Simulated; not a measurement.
# Ta2InS4: single point with PBE

Slab: Ta2InS4, a slab with vacuum.

```xyz
7
Lattice="3.3158 0.0000 0.0000 -1.6579 2.8715 0.0000 0.0000 0.0000 26.9368" Properties=species:S:1:pos:R:3 pbc="T T T"
S     1.6579    0.9572    7.5000
Ta    0.0000    0.0000    9.0532
S     1.6579    0.9572   10.6064
In    1.6579    0.9572   13.4684
S     1.6579    0.9572   16.3304
Ta    0.0000    0.0000   17.8836
S     1.6579    0.9572   19.4368
```

The cell isn't the ideal one: the (0 0 1) slab of TaInS2, cut from the database cell, not relaxed.

* Program: an electronic-structure code
* Task: single point
* Functional: PBE
* Potentials or basis: built-in PAW
* Cutoff: 420 eV (not typed: the program's choice for these potentials)
* k mesh: 9 × 9 × 1
* Occupations: fermi-dirac, width 0.05 eV
* Spin: no spin polarisation

```json
{
  "Largest force": "0.297 eV/Å",
  "Band gap on the k mesh": "none (metal or under the smearing width)",
  "Work function of the upper face": "5.76 eV",
  "Work function of the lower face": "5.76 eV",
  "Dipole across the slab": "0.000 e·Å"
}
```

Forces in eV/Å, atoms in the order of the input:
```
S    0.000  0.000 -0.032
Ta   0.000  0.000 -0.297
S    0.000  0.000  0.238
In   0.000  0.000  0.000
S    0.000  0.000 -0.238
Ta   0.000  0.000  0.297
S    0.000  0.000  0.032
```

Levels at points of the mesh, in eV from the Fermi level:
| k point | band 29 | band 30 | band 31 | band 32 | band 33 | band 34 |
| --- | --- | --- | --- | --- | --- | --- |
| (0.00, 0.00, 0.00) | -1.54 | -1.54 | 0.36 | 0.97 | 2.98 | 2.98 |

Run time: 2.7 s on 4 threads of Arm Neoverse V1, with other jobs on the host, peak memory 0.61 GiB.

Spin-orbit coupling is left out, which matters for the levels of Ta.
